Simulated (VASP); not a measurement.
A run of VASP 6.6.1 is set up as follows.

Contents of INCAR:

```
PREC = Accurate ; ENCUT = 500
EDIFF = 1E-6 ; ISMEAR = 0
SIGMA = 0.02 ; LREAL = False
LASPH = True ; NELM = 120
ALGO = Normal ; ISIF = 2
LWAVE = False ; LCHARG = True
LELF = True ; LVHAR = True
NBANDS = 11 ; GGA_COMPAT = False
```

Contents of KPOINTS:

```
Automatic mesh
0
Gamma
  8 8 8
```

POSCAR

```
AlP
1.0
    0.0000000000      2.7255000000      2.7255000000
    2.7255000000      0.0000000000      2.7255000000
    2.7255000000      2.7255000000      0.0000000000
P Al
1 1
Direct
    0.7500000000      0.7500000000      0.7500000000
    0.0000000000      0.0000000000      0.0000000000
```

Potentials or basis: VASP PAW LDA potentials, release 64 (P, Al).

The run is started by

```console
$ cat potpaw_LDA.64/P/POTCAR potpaw_LDA.64/Al/POTCAR > POTCAR
$ mpirun -np 1 vasp_std > vasp.out
```

Q: Estimate the band gap on the k mesh.

A: 1.43 eV (least direct gap 3.16 eV).

Q: Predict the pressure.

A: -0.8 GPa.

**The experiment to reproduce.**

A printed reference work, data compilation reports, for a bulk crystal of AlP at 4.2 K: band gap 2.505 eV (indirect).

Measured gap of AlP: 2.505 eV (indirect; 4.2 K; a printed reference work, data compilation). This calculation gives 1.43 eV (-1.07 eV). The value is that of LDA on a finite k mesh, which can miss the band edges, without temperature or zero-point motion. Semilocal functionals fall short of measured gaps as a rule.

Time and hardware: the LDA single point behind this (2 atoms in its input) needed 8.6 s of wall time on one MPI rank of Intel Xeon Platinum 8488C (Sapphire Rapids). The host was shared with other jobs.
